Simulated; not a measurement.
Cu$_{3}$Sn under strain

Computed with DFT PBEsol, scalar-relativistic, plane waves, PAW. Run with 420 eV cutoff, 8×8×8 k-mesh, Gaussian smearing of 0.10 eV, no spin polarisation.

The relaxed crystal:

```
CELL_PARAMETERS angstrom
4.23745 0.00000 0.00000
0.00000 5.44399 0.00000
0.00000 0.00000 4.79789
ATOMIC_POSITIONS crystal
Cu 0.50000 0.00000 0.29579
Cu 0.00000 0.50000 0.70421
Cu 0.00000 0.24620 0.15379
Cu 0.00000 0.75380 0.15379
Cu 0.50000 0.74620 0.84621
Cu 0.50000 0.25380 0.84621
Sn 0.00000 0.00000 0.65406
Sn 0.50000 0.50000 0.34594
```

Deformation: biaxial strain in the a-b plane, with the length and tilt of c and the atoms relaxed, all within the symmetry that the strain leaves. Energies are extrapolated to zero smearing. Stress is positive in compression, on the Cartesian axes of the cell above.

Strains computed: -3.0, -1.5, +1.5, +3.0 %.

**Question.** At which strain does the energy stand 3.2 meV/atom over the relaxed crystal with σxx = 2.67, σyy = 2.84, σzz = -0.01 GPa?

**Answer.** -1.5 %.

Timing: 5 of the runs behind this (inputs of 8 atoms) needed 34 s to 2.8 min of wall time each (median 2.4 min), on 2 threads of Arm Neoverse V2 or Intel Xeon 6975P-C (Granite Rapids). The hosts were shared, and the program was a development build.
